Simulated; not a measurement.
## CrSBr: band structure with LDA

**The experiment to reproduce.**

From “Large Exciton Binding Energy in the Bulk van der Waals Magnet CrSBr”, 2024, arxiv:2403.13897, for a bulk crystal of CrSBr: band gap 1.5 ± 0.2 eV.

Crystal: CrSBr.

```
CELL_PARAMETERS angstrom
3.54046 0.00000 0.00000
0.00000 4.75547 0.00000
0.00000 0.00000 8.39404
ATOMIC_POSITIONS crystal
Br 0.50000 0.50000 0.33404
Br 0.00000 0.00000 0.66596
Cr 0.00000 0.50000 0.12126
Cr 0.50000 0.00000 0.87874
S 0.00000 0.00000 0.07050
S 0.50000 0.50000 0.92950
```

The cell is a database's computed one.

| Item | Value |
| --- | --- |
| Program | unnamed code |
| Task | band structure |
| Functional | LDA |
| Potentials or basis | JTH PAW LDA |
| Cutoff | 1260 eV |
| Density cutoff | 6300 eV |
| k mesh | 8 × 6 × 3 |
| Occupations | fermi-dirac, width 0.05 eV |
| Spin | collinear spin, ferromagnetic start |
| Starting moments | [0.0, 0.0, 3.0, 3.0, 0.0, 0.0] μB |
| Path | [["G", "X", "S", "Y", "G", "Z", "U", "R", "T", "Z"], ["Y", "T"], ["U", "X"], ["S", "R"]] |
| Points for each segment of the path | 14 |

```yaml
Pressure: -4.8 GPa
Largest_force: 0.455 eV/Å
Band_gap_on_the_k_mesh: 0.15 eV, direct
Band_gap_along_the_path: 0.10 eV, direct
Net_moment: 6.00 μB per cell
Absolute_moment: 6.57 μB per cell
Site_moments: Br +0.02; Cr +2.69; S -0.09 μB
```

Forces on the atoms (eV/Å):
```
Br   0.000  0.000 -0.383
Br   0.000  0.000  0.383
Cr   0.000  0.000 -0.154
Cr   0.000  0.000  0.154
S    0.000  0.000 -0.455
S    0.000  0.000  0.455
```

Stress tensor (GPa, compression positive):
```
-5.18  0.00  0.00
 0.00 -4.93  0.00
 0.00  0.00 -4.39
```

Levels at the corners of the path, in eV from the valence-band top:
Spin up:
```
point  band 28  band 29  band 30  band 31  band 32  band 33
    Γ    -0.89    -0.33    -0.19     0.22     0.29     1.57
    X    -0.86    -0.56    -0.56     0.17     0.17     1.54
    S    -0.83    -0.54    -0.54     1.70     1.70     2.16
    Y    -0.62    -0.47    -0.47     1.88     1.88     2.14
    Γ    -0.89    -0.33    -0.19     0.22     0.29     1.57
    Z    -0.99    -0.54     0.00     0.10     0.40     1.66
    U    -0.86    -0.54    -0.54     0.17     0.17     1.54
    R    -0.84    -0.59    -0.59     1.60     1.60     2.08
    T    -0.62    -0.57    -0.57     1.87     1.87     2.05
    Z    -0.99    -0.54     0.00     0.10     0.40     1.66
    Y    -0.62    -0.47    -0.47     1.88     1.88     2.14
    T    -0.62    -0.57    -0.57     1.87     1.87     2.05
    U    -0.86    -0.54    -0.54     0.17     0.17     1.54
    X    -0.86    -0.56    -0.56     0.17     0.17     1.54
    S    -0.83    -0.54    -0.54     1.70     1.70     2.16
    R    -0.84    -0.59    -0.59     1.60     1.60     2.08
```
Spin down:
```tsv
point	band 20	band 21	band 22	band 23	band 24	band 25	band 26	band 27	band 28	band 29
Γ	-2.61	-2.20	-1.36	-0.84	-0.77	0.75	0.83	0.97	1.66	1.82
X	-2.90	-2.21	-2.21	-1.98	-1.98	1.05	1.05	1.60	1.60	1.65
S	-3.07	-2.71	-2.71	-2.05	-2.05	1.31	1.31	1.80	1.80	1.86
Y	-2.70	-1.85	-1.85	-1.81	-1.81	0.85	0.85	1.65	1.65	1.88
Γ	-2.61	-2.20	-1.36	-0.84	-0.77	0.75	0.83	0.97	1.66	1.82
Z	-2.26	-2.07	-2.05	-0.93	-0.84	0.80	0.83	0.96	1.66	1.73
U	-2.98	-2.22	-2.22	-1.99	-1.99	1.09	1.09	1.62	1.62	1.62
R	-3.04	-2.84	-2.84	-1.95	-1.95	1.28	1.28	1.74	1.74	1.86
T	-2.94	-1.85	-1.85	-1.27	-1.27	0.84	0.84	1.64	1.64	1.81
Z	-2.26	-2.07	-2.05	-0.93	-0.84	0.80	0.83	0.96	1.66	1.73
Y	-2.70	-1.85	-1.85	-1.81	-1.81	0.85	0.85	1.65	1.65	1.88
T	-2.94	-1.85	-1.85	-1.27	-1.27	0.84	0.84	1.64	1.64	1.81
U	-2.98	-2.22	-2.22	-1.99	-1.99	1.09	1.09	1.62	1.62	1.62
X	-2.90	-2.21	-2.21	-1.98	-1.98	1.05	1.05	1.60	1.60	1.65
S	-3.07	-2.71	-2.71	-2.05	-2.05	1.31	1.31	1.80	1.80	1.86
R	-3.04	-2.84	-2.84	-1.95	-1.95	1.28	1.28	1.74	1.74	1.86
```

It took 4.3 min on 2 threads of Arm Neoverse V1, on a shared host, peak memory 4.2 GiB.

Measured gap of CrSBr: 1.5 eV (quoted in “Large Exciton Binding Energy in the Bulk van der Waals Magnet CrSBr”, 2024, arxiv:2403.13897). This calculation gives 0.10 eV (-1.40 eV). So large a miss can be the level of theory's own, or it may mean another phase, state or a wrong row. Spin-orbit coupling on Br is left out. The value is that of LDA, without temperature or zero-point motion. Semilocal functionals fall short of measured gaps as a rule. The run's magnetic order (collinear spin, ferromagnetic start) needn't be the measured crystal's. The cell is a database's relaxed one, not the measured one, which moves gaps too.

Caveat: only a ferromagnetic start was run, and an antiferromagnetic order may lie lower in energy.
